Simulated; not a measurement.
# WC (Qusongite) (P-6m2): further runs, part 2 of 2

The steps go on from the part before.

### Step 3. Phonons, PBEsol

input.yaml

```yaml
crystal:
  lattice:
    - [2.9065, 0.0, 0.0]
    - [-1.45325, 2.5171028361, 0.0]
    - [0.0, 0.0, 2.8366]
  atoms:
    - { symbol: W, position: [0.0, 0.0, 0.0] }
    - { symbol: C, position: [0.6666666667, 0.3333333333, 0.5] }
hamiltonian:
  xc: pbesol
  pseudopotentials: { kind: paw }
kpoints:
  mp_grid: { grid: [10, 10, 8] }
scf:
  occupations: { method: fermi_dirac, width: 0.05 }
phonons:
  method: dfpt
  qmesh: [2, 2, 2]
  temperatures: { t_max: 1000, t_step: 100 }
  qpath:
    path:
      - [[0.0, 0.0, 0.0], [0.5, 0.0, 0.0], [0.3333333333, 0.3333333333, 0.0], [0.0, 0.0, 0.0], [0.0, 0.0, 0.5], [0.5, 0.0, 0.5], [0.3333333333, 0.3333333333, 0.5], [0.0, 0.0, 0.5]]
      - [[0.5, 0.0, 0.5], [0.5, 0.0, 0.0]]
      - [[0.3333333333, 0.3333333333, 0.0], [0.3333333333, 0.3333333333, 0.5]]
    npoints: 8
```

Potentials or basis: built-in PAW.

Started as:

```bash
> dft run input.yaml --threads 2 --pin off --max-ram 5632MiB --backend cpu --events-out ev --progress --plain --runs-dir out
```

Log:

```text
Warning: phonons: the dynamical matrix that this run interpolates holds no multipole term above the dipole-dipole one, and a site of this crystal is no centre of inversion, so its interpolated transverse optical and acoustic branches and sound speeds can stay off near Gamma, and the density of states and the thermodynamics with them. What a run solves at a wave vector of phonons.qpoints, Gamma apart, where the deck admits one, is free of this, and under fd what a larger phonons.supercell samples
Warning: RAYON_NUM_THREADS=2 ignored (pool sized by the plan → 2); use --threads N
Engine: dft, aarch64-unknown-linux-gnu
Pseudopotentials: kind: paw
Pseudopotential: W, paw, valence charge 14, recommended cutoff 420 eV (normal), W.paw
Pseudopotential: C, paw, valence charge 4, recommended cutoff 420 eV (normal), C.paw
Functional definition: PBEsol
  exchange = pbesol_x
  correlation = pbesol_c
Crystal: 2 atoms, lattice volume = 20.752 Å³
Basis set: ecut = 420 eV, 405 PW (Γ), exchange–correlation on 40×40×40 points (8 copies of the dense FFT grid, shifted against one another)
Bands: 13, of which v1, the nominal top of the filled ones, is band 9 counted from 1 (8 counted from 0)
Symmetry: 12 space group operations
k-points: 70 of 800 (time reversal used)
Non-local potential: W, projectors of the file, l = 0: 3, l = 1: 2, l = 2: 2, l = 3: 1
Non-local potential: C, projectors of the file, l = 0: 2, l = 1: 2, l = 2: 1
PAW form: soft (Blöchl's): semilocal exchange-correlation on the pseudo side does not see the compensation charge
PAW frozen core: W, regenerated for the run's functional, and the local potential with it (the file was generated under x = pbe(κ = 0.804, μ = 0.2195149727645171), c = pbe(β = 0.06672455060314922))
PAW frozen core: C, regenerated for the run's functional, and the local potential with it (the file was generated under x = pbe(κ = 0.804, μ = 0.2195149727645171), c = pbe(β = 0.06672455060314922))
PAW one-centre angular grid: W, 590 points (default); XC on 64 Gauss nodes
PAW one-centre angular grid: C, 110 points (default); XC on 64 Gauss nodes
Initial density: superposition of atomic densities (neutral atoms: chi_scale 0, normalization atom), corrected by the library's trained network
Initial wavefunctions: pseudopotential atomic-orbital guess
Functional: x = pbesol(κ = 0.804, μ = 0.12345679012345678), c = pbesol(β = 0.046)
SCF iter   1: F=—  HF=-10503.737672 eV  |F-HF|=—  |Δ(HF+E_count)|=         —  Δρ=1.23e-2  dr2=2.75e-2  ethr=1.77e-3  ⟨swp⟩=5.8  Hψ=4560  notcnv=0
preconditioner: auto → none  [metal: Δε(μ)=0.066 eV  Ē_g=10.074 eV  σ=0.050 eV  W_gap=0.31  n_scr=8 (ndim 8)  ℏωp=25.8 eV  f_vac=0.000  D(μ)=0.15/eV (n_scr^D=0)  sad-step TF]
SCF iter   2: F=—  HF=-10503.735902 eV  |F-HF|=—  |Δ(HF+E_count)|=   1.77e-3  Δρ=7.85e-3  dr2=1.30e-2  ethr=1.53e-4  ⟨swp⟩=1.0  Hψ=1472  notcnv=0
SCF iter   3: F=—  HF=-10503.733562 eV  |F-HF|=—  |Δ(HF+E_count)|=   2.34e-3  Δρ=8.79e-4  dr2=9.32e-5  ethr=7.21e-5  ⟨swp⟩=2.0  Hψ=1506  notcnv=0
[... 41 lines left out ...]
  E_band       = -60.649214
  E_kinetic    = 541.463813
  E_local      = -667.051850  (includes V_loc(G=0)·N_el)
  E_nonlocal   = 28.068678
  E_hartree    = 235.029398
  E_xc         = -314.412067
  E_vxc        = -299.894468  (∫ρ·V_xc dr)
  E_paw        = -8530.813237  (= ΣΔE_a)
  E_vpaw       = -133.294115  (= ΣTr[D̂ρ^β])
  E_aug_tail   = -0.000065  (compensation charges beyond the density's cutoff)
  E_ewald      = -1796.259643
  E_core_change = 0.242893  (= ΣΔE_core)
  E_smearing   = -0.001446  (= −TS)
  E_closure    = -0.000000  (closes the sum)
  Σ components = -10503.733525   (vs F -10503.733525, Δ=0.00e0)
--- Band table (eV; the first three rows and the last of 70) ---
  k-point 0: bands = ["-53.4411", "-17.4645", "-17.3504", "-17.3504", "6.0105", "16.1049", "17.0996", "17.0996", "20.5434", "23.6561", "23.6561", "26.0728", "26.0728"]
  k-point 1: bands = ["-53.4350", "-17.5796", "-17.3405", "-17.3405", "6.3895", "15.8814", "17.2712", "17.2712", "20.5545", "22.5716", "22.5716", "26.5980", "26.5980"]
  k-point 2: bands = ["-53.4204", "-17.8494", "-17.3165", "-17.3165", "7.4293", "14.8151", "17.7267", "17.7267", "21.0570", "21.0570", "21.3879", "26.3988", "26.3988"]
  k-point 69: bands = ["-53.3358", "-18.0219", "-17.8934", "-17.7379", "9.5076", "13.3456", "14.9714", "18.7654", "19.6898", "25.0004", "26.7898", "27.6002", "29.7174"]
--- Phonons (Γ-DFPT): 4 representative perturbations + reference (Σ response iterations 12) ---
  ASR residual: 6.308e-5 → 0.000e0 eV/Å²; symmetrization residual: 1.873e-6 eV/Å²
  ASR residual per site (eV/Å²): 6.31e-5 2.50e-5
  Γ frequencies (cm⁻¹): 0.00 0.00 0.00 582.16 619.38 619.38
--- Phonons (arbitrary-q DFPT): 4 irreducible q on the 2×2×2 mesh ---
  q = [0.0000, 0.0000, 0.0000] (star 1, of the zone-centre solve; hermiticity 2.36e-7, symmetrization 2.84e-13): -0.00 -0.00 0.00 582.16 619.38 619.38
  q = [0.0000, 0.0000, -0.5000] (star 1, 4 solved perturbations in 450 linear systems a pass and spin channel, the states on 155 of 800 k-point pairs; hermiticity 2.47e-10, symmetrization 4.71e-10): 177.23 177.23 285.47 536.03 536.03 748.72
  q = [0.0000, -0.5000, 0.0000] (star 3, 6 solved perturbations on 155 of 800 k-point pairs; hermiticity 1.21e-4, symmetrization 3.49e-6): 170.01 189.70 265.33 604.24 636.62 696.35
  q = [0.0000, -0.5000, -0.5000] (star 3, 6 solved perturbations on 155 of 800 k-point pairs; hermiticity 9.74e-6, symmetrization 1.75e-6): 212.56 230.96 245.05 632.06 662.00 689.23
  sum rule: each row above includes the acoustic sum rule's correction from the zone centre's row sums; it moved no ω² by more than (0.75 cm⁻¹)²
  mesh force constants: q→R imaginary residual 8.11e-18; ASR residual 6.308e-5 → 0.000e0 eV/Å²; symmetrization residual 3.197e-14 eV/Å²
  interpolated dispersion: 75 rows × 6 modes
  density of states and harmonic sums: on the 24×24×22 q-mesh, interpolated from the force constants of a 2×2×2 supercell (no non-analytic term)
  largest difference from the sums on the solved wave vectors: F 5.87e-2 eV, S 9.10e-5 and C_V 3.23e-5 eV/K
  zero-point energy: 0.157291 eV/cell   skipped modes (ω ≤ 0): 3   left out of the sums: 3.95e-5 of the cell's modes: C_V's classical limit lies that fraction below 3 k_B per atom; for a crystal, a wire or a layer, F and S can be off by more, and a phonons.interpolated_qmesh denser along its periods is the remedy for the sampling
```

It took 33 s on 2 threads of Arm Neoverse V1, shared host; peak memory 0.45 GiB.

What came out:

```
Free energy              : -10503.7335 eV
Band gap on the k mesh   : none (metal or under the smearing width)
Highest phonon frequency : 749 cm⁻¹
```

Phonon frequencies in cm⁻¹ (negative: imaginary):
| q point | frequencies |
| --- | --- |
| (0.000, 0.000, 0.000) | 0 0 0 582 619 619 |
| (0.000, 0.000, -0.500) | 177 177 285 536 536 749 |
| (0.000, -0.500, 0.000) | 170 190 265 604 637 696 |
| (0.000, -0.500, -0.500) | 213 231 245 632 662 689 |

Caveat: the q mesh is small, so phonon branches between its points and thermal values are rough; the PAW data sets come from PBE, with cores solved anew for the run's functional, which leaves a small shift of forces and pressure.

### Step 4. Elastic constants, PBEsol

input.yaml

```yaml
crystal:
  lattice:
    - [2.9065, 0.0, 0.0]
    - [-1.45325, 2.5171028361, 0.0]
    - [0.0, 0.0, 2.8366]
  atoms:
    - { symbol: W, position: [0.0, 0.0, 0.0] }
    - { symbol: C, position: [0.6666666667, 0.3333333333, 0.5] }
hamiltonian:
  xc: pbesol
  pseudopotentials: { kind: paw }
kpoints:
  mp_grid: { grid: [10, 10, 8] }
scf:
  occupations: { method: fermi_dirac, width: 0.05 }
output:
  forces: true
  stress: true
elastic:
  mode: relaxed_ion
  stencil: two_point
```

Started as:

```bash
> dft run input.yaml --threads 2 --pin off --max-ram 5632MiB --backend cpu --events-out ev --progress --plain --runs-dir out
```

Run time: 39 s. Hardware: 2 threads of Arm Neoverse V1, shared host; peak memory 0.38 GiB.

Results (log left out):

- Free energy: -10503.7335 eV
- Pressure: -3.5 GPa
- Band gap on the k mesh: none (metal or under the smearing width)
- Voigt bulk modulus: 396 GPa

Stress tensor (GPa, compression positive):
```
-2.96  0.00  0.00
 0.00 -2.96  0.00
 0.00  0.00 -4.64
```

Levels at points of the mesh, in eV from the Fermi level:
| k point | band 5 | band 6 | band 7 | band 8 | band 9 | band 10 | band 11 | band 12 | band 13 |
| --- | --- | --- | --- | --- | --- | --- | --- | --- | --- |
| (0.00, 0.00, 0.00) | -14.44 | -4.34 | -3.35 | -3.35 | 0.09 | 3.21 | 3.21 | 5.62 | 5.62 |
| (0.00, 0.00, -0.50) | -10.38 | -8.68 | -2.03 | -2.03 | -0.61 | -0.61 | 3.66 | 4.51 | 4.51 |
| (0.00, -0.50, 0.00) | -11.07 | -7.05 | -3.64 | -3.60 | -0.45 | 2.31 | 4.52 | 4.88 | 6.85 |
| (0.00, -0.50, -0.50) | -11.26 | -6.48 | -4.34 | -4.19 | 0.29 | 4.43 | 5.30 | 6.64 | 9.19 |

Elastic tensor in Voigt notation (GPa, in the Cartesian axes of the cell as first typed):
```
748 208 173   0   0   0
208 748 173   0   0   0
171 171 963   0   0   0
  0   0   0 315   0   0
  0   0   0   0 315   0
  0   0   0   0   0 270
```

Caveat: the cell is more than 3 GPa from zero pressure, which shifts response properties; elastic constants of metals need much finer meshes, so these are rough; the PAW data sets come from PBE, with cores solved anew for the run's functional, which leaves a small shift of forces and pressure.

### Step 5. Density of states, PBEsol

input.yaml: that of step 4 with these lines changed.

```diff
@@ -15,2 +15,3 @@
   occupations: { method: fermi_dirac, width: 0.05 }
+  n_extra_bands: 6
 output:
@@ -18,4 +19,3 @@
   stress: true
-elastic:
-  mode: relaxed_ion
-  stencil: two_point
+  eigenvalues: true
+  dos: { projected: false, de: 0.05, nscf_kmesh: { grid: [15, 15, 12] } }
```

Started as:

```bash
> dft run input.yaml --threads 2 --pin off --max-ram 5632MiB --backend cpu --events-out ev --progress --plain --runs-dir out
```

It took 2.8 s on 2 threads of Arm Neoverse V1, shared host; peak memory 0.29 GiB.

It converged, with:

```yaml
Free_energy: -10503.7335 eV
Pressure: -3.5 GPa
Band_gap_on_the_k_mesh: none (metal or under the smearing width)
Density_of_states_at_the_Fermi_level: 0.26 states/eV per cell
```

Stress tensor (GPa, compression positive):
```
-2.96  0.00  0.00
 0.00 -2.96  0.00
 0.00  0.00 -4.64
```

Levels at points of the mesh, in eV from the Fermi level:
| k point | band 6 | band 7 | band 8 | band 9 | band 10 | band 11 | band 12 | band 13 |
| --- | --- | --- | --- | --- | --- | --- | --- | --- |
| (0.00, 0.00, 0.00) | -4.35 | -3.35 | -3.35 | 0.09 | 3.21 | 3.21 | 5.62 | 5.62 |
| (0.00, 0.00, -0.50) | -8.68 | -2.03 | -2.03 | -0.61 | -0.61 | 3.66 | 4.51 | 4.51 |
| (0.00, -0.50, 0.00) | -7.05 | -3.64 | -3.60 | -0.45 | 2.31 | 4.52 | 4.88 | 6.85 |
| (0.00, -0.50, -0.50) | -6.48 | -4.34 | -4.19 | 0.29 | 4.43 | 5.30 | 6.64 | 9.19 |

States per cell in windows of 1 eV (zero at the Fermi level; states under -8 eV left out):
```csv
from (eV),total
-8.0,0.18
-7.0,1.36
-6.0,0.63
-5.0,1.13
-4.0,1.51
-3.0,1.17
-2.0,1.35
-1.0,0.67
0.0,0.21
1.0,0.55
2.0,0.75
3.0,1.23
4.0,1.42
5.0,1.37
6.0,1.26
7.0,0.73
```

Caveat: the PAW data sets come from PBE, with cores solved anew for the run's functional, which leaves a small shift of forces and pressure.

### Step 6. The runs side by side

```csv
task,spin,k mesh,points for each segment of the path,q mesh,atoms under strain,gap on the mesh (eV),pressure (GPa)
band structure,"SOC, no magnetisation",10 × 10 × 9,14,-,-,none,-3.9
phonons,off,10 × 10 × 8,8,2 × 2 × 2,-,none,-
elastic constants,off,10 × 10 × 8,-,-,relaxed,none,-3.5
density of states,off,10 × 10 × 8,-,-,-,none,-3.5
```

Alike in all rows: level PBEsol; potentials or basis built-in PAW; cell as given; cutoff (eV) 420; smearing fermi-dirac 0.05 eV.

Every run on the cell as given and a fine mesh finds a metal.

Caveats: the PAW data sets come from PBE, with cores solved anew for the run's functional, which leaves a small shift of forces and pressure; the cell is more than 3 GPa from zero pressure, which shifts response properties (some runs); elastic constants of metals need much finer meshes, so these are rough (some runs).

Total energies depend on the potentials used, so only differences within one code and one set of settings carry meaning.
